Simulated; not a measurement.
# Cu2SO5 (Dolerophanite): the cost of one run

Computed with an electronic-structure code (DFT r²SCAN, scalar-relativistic, plane waves, PAW, unless a step's input says otherwise).

### Step 1. The starting structure

The structure is monoclinic, space group C2/m (No. 12). The conventional cell has a = 9.362 Å, b = 6.277 Å, c = 7.672 Å, α = 90.00°, β = 122.39°, γ = 90.00°. Cu (site symmetry -1) is surrounded by 4 O at 1.88 to 2.06 Å. Cu (site symmetry m) is surrounded by 5 O at 1.90 to 2.13 Å. S (site symmetry m) is surrounded by 4 O at 1.46 to 1.50 Å. O (site symmetry m) has 1 S at 1.46 Å as nearest neighbours. O (site symmetry m) has 1 S at 1.47 Å and 1 Cu at 1.91 Å as nearest neighbours. O (site symmetry m) is surrounded by 4 Cu at 1.88 to 2.02 Å. O (site symmetry 1) is surrounded by 1 S at 1.50 Å and 2 Cu at 2.06 to 2.13 Å.

As a file:

```
CELL_PARAMETERS angstrom
4.68087 -3.13829 -0.01010
4.68087 3.13829 -0.01010
-4.09551 0.00000 6.48714
ATOMIC_POSITIONS crystal
Cu 0.00000 0.50000 0.00000
Cu 0.50000 0.00000 0.00000
Cu 0.06903 0.06903 0.21902
Cu 0.93097 0.93097 0.78098
S 0.60158 0.60158 0.31634
S 0.39842 0.39842 0.68366
O 0.70142 0.70142 0.22187
O 0.29858 0.29858 0.77813
O 0.29474 0.29474 0.45701
O 0.70526 0.70526 0.54299
O 0.15089 0.15089 0.02328
O 0.84911 0.84911 0.97672
O 0.29648 0.68170 0.25114
O 0.31830 0.70352 0.74886
O 0.70352 0.31830 0.74886
O 0.68170 0.29648 0.25114
```

An earlier run at r²SCAN left this cell at 11.896 Å³/atom and 0.00 GPa (6×6×4 mesh).

### Step 2. Ferrimagnetic, in the cell as typed

input.yaml

```yaml
crystal:
  lattice:
    - [4.680869932, -3.1382857988, -0.0100966935]
    - [4.680869932, 3.1382857988, -0.0100966935]
    - [-4.0955072664, 0.0, 6.4871402609]
  atoms:
    - { symbol: Cu, position: [0.0, 0.5, 0.0], spin: 1.0 }
    - { symbol: Cu, position: [0.5, 0.0, 0.0], spin: 1.0 }
    - { symbol: Cu, position: [0.0690292108, 0.0690292108, 0.2190193322], spin: 1.0 }
    - { symbol: Cu, position: [0.9309707892, 0.9309707892, 0.7809806678], spin: -1.0 }
    - { symbol: S, position: [0.6015754456, 0.6015754456, 0.3163421948] }
    - { symbol: S, position: [0.3984245544, 0.3984245544, 0.6836578052] }
    - { symbol: O, position: [0.701417963, 0.701417963, 0.2218733092] }
    - { symbol: O, position: [0.298582037, 0.298582037, 0.7781266908] }
    - { symbol: O, position: [0.2947372492, 0.2947372492, 0.4570098041] }
    - { symbol: O, position: [0.7052627508, 0.7052627508, 0.5429901959] }
    - { symbol: O, position: [0.1508860464, 0.1508860464, 0.0232817379] }
    - { symbol: O, position: [0.8491139536, 0.8491139536, 0.9767182621] }
    - { symbol: O, position: [0.2964762202, 0.681695964, 0.2511350805] }
    - { symbol: O, position: [0.318304036, 0.7035237798, 0.7488649195] }
    - { symbol: O, position: [0.7035237798, 0.318304036, 0.7488649195] }
    - { symbol: O, position: [0.681695964, 0.2964762202, 0.2511350805] }
basis:
  ecutwfc: 500
  ecutrho_ratio: 4
kpoints:
  mp_grid: { grid: [6, 6, 4] }
hamiltonian:
  xc: r2scan
scf:
  occupations: { method: gaussian, width: 0.05 }
  lower_state_search: "off"
output:
  forces: true
  stress: true
  eigenvalues: true
  populations: true
magnetization:
  spin_polarized: true
```

Launch:

```sh
$ dft run input.yaml --threads 8 --pin off --max-ram 22528MiB --backend cpu --events-out ev --progress --plain --runs-dir out
```

**Question.** How long does this run take on 8 threads of Intel Xeon 6975P-C (Granite Rapids), shared host, and how much memory does it need?

About 47 s, with a peak of 2.6 GiB.
